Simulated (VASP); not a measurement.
Here is a VASP 6.6.1 calculation.

Contents of INCAR:

```
SYSTEM = Ga2Pt
ALGO     = Fast           ! electronic algorithm
EDIFF    = 1E-6           ! SCF threshold, eV
EDIFFG   = -0.01          ! ionic threshold
ENCUT    = 600            ! plane-wave cutoff, eV
GGA      = PE             ! functional
IBRION   = 2              ! ionic algorithm
ISIF     = 3              ! what is computed and relaxed
ISMEAR   = 0              ! smearing method
IVDW     = 12             ! dispersion correction
LASPH    = .TRUE.         ! aspherical terms in the spheres
LCHARG   = .FALSE.        ! write CHGCAR
LREAL    = .FALSE.        ! projectors in reciprocal space
LWAVE    = .FALSE.        ! write WAVECAR
NELM     = 80             ! most SCF steps
NSW      = 100            ! ionic steps
PREC     = Accurate       ! precision mode
SIGMA    = 0.1            ! smearing width, eV
```

The input KPOINTS:

```
k-points
0
G
  14 14 14
  0 0 0
```

Contents of POSCAR:

```
Ga2Pt
1.0
    0.0000000000      2.9679179200      2.9679179200
    2.9679179200      0.0000000000      2.9679179200
    2.9679179200      2.9679179200      0.0000000000
Ga Pt
2 1
Direct
    0.7500000000      0.7500000000      0.7500000000
    0.2500000000      0.2500000000      0.2500000000
    0.0000000000      0.0000000000      0.0000000000
```

Potentials or basis: VASP PAW PBE potentials, release 64 (Ga_d, Pt).

Command:

```console
$ cat potpaw_PBE.64/Ga_d/POTCAR potpaw_PBE.64/Pt/POTCAR > POTCAR
$ mpirun -np 1 vasp_std > vasp.out
```

**Question.** Estimate the relaxed volume.

**Answer.** 17.50 Å³/atom.

**Question.** Estimate the band gap on the k mesh.

**Answer.** None (metal or under the smearing width).

**Question.** What does it give for the relaxed cell?

**Answer.** a = 4.203 Å, b = 4.203 Å, c = 4.203 Å, α = 60.00°, β = 60.00°, γ = 60.00°.

Step by step:
```csv
step,energy change (eV),largest force (eV/Å),pressure (GPa),volume (Å³)
1,0.0000,0.0000,0.60,52.29
2,0.0003,0.0000,-0.69,52.78
3,-0.0003,0.0000,0.01,52.49
```

Caveat: pairwise dispersion overbinds metals, which lowers pressure and volume. Spin-orbit coupling is left out, which matters for the levels of Pt.

Cost: the PBE+D3(BJ) cell relaxation behind this (3 atoms in its input) took 2.5 min (wall time) on one MPI rank of Intel Xeon 6975P-C (Granite Rapids). The host was shared with other jobs, which can slow a run.
